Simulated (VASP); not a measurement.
Input of a VASP 6.6.1 run:

File INCAR:

```
PREC = Accurate
ENCUT = 520
EDIFF = 1E-7
ISMEAR = -5
SIGMA = 0.1
LREAL = F
LASPH = T
NELM = 150
ALGO = Normal
ISIF = 2
LWAVE = F
LCHARG = T
ISPIN = 2
MAGMOM = 4 -4 0 0 0 0 0 0 0 0
LORBIT = 11
LMAXMIX = 6
LDAU = T
LDAUTYPE = 2
LDAUL = 2 -1 -1
LDAUU = 4.38 0 0
LDAUJ = 0 0 0
LDAUPRINT = 1
GGA = PE
LELF = T
LVHAR = T
NBANDS = 52
```

File KPOINTS:

```
Automatic mesh
0
Gamma
  4 4 5
```

Contents of POSCAR:

```
LaFeO3
1.0
   -3.8645685100     -3.8645685100      0.0000000000
   -3.8645685100      3.8645685100      0.0000000000
    0.0000000000      0.0000000000     -3.8645685100
Fe O La
2 6 2
Direct
    0.0000000000      0.5000000000      0.5000000000
    0.5000000000      0.0000000000      0.5000000000
    0.0000000000      0.5000000000      0.0000000000
    0.5000000000      0.0000000000      0.0000000000
    0.7500000000      0.2500000000      0.5000000000
    0.2500000000      0.7500000000      0.5000000000
    0.7500000000      0.7500000000      0.5000000000
    0.2500000000      0.2500000000      0.5000000000
    0.0000000000      0.0000000000      0.0000000000
    0.5000000000      0.5000000000      0.0000000000
```

Potentials or basis: VASP PAW PBE potentials, release 64 (Fe, O, La).

Run with:

```sh
$ cat potpaw_PBE.64/Fe/POTCAR potpaw_PBE.64/O/POTCAR potpaw_PBE.64/La/POTCAR > POTCAR
$ mpirun -np 1 vasp_std > vasp.out
```

**Question.** What does it give for the band gap on the k mesh?

**Answer.** 1.85 eV.

**Question.** What does it give for the net moment?

**Answer.** 0.00 μB per cell.

**Question.** Predict the pressure.

**Answer.** 10.2 GPa.

**Question.** What does it give for the site moments?

**Answer.** Fe +4.23, -4.23; O +0.15, -0.15, +0.00; La +0.00 μB.

Stress tensor (GPa, compression positive):
```
 9.94  0.00  0.00
 0.00  9.94  0.00
 0.00  0.00 10.82
```

Caveat: spin-orbit coupling is left out, which moves the levels of the heavy elements; an odd mesh through Γ misses points on the zone boundary, where band edges often lie.

Run time: the PBE+U single point behind this (10 atoms in its input) took 6.4 min of wall time on one MPI rank of Intel Xeon Platinum 8488C (Sapphire Rapids). The host was shared with other jobs, which can slow a run.
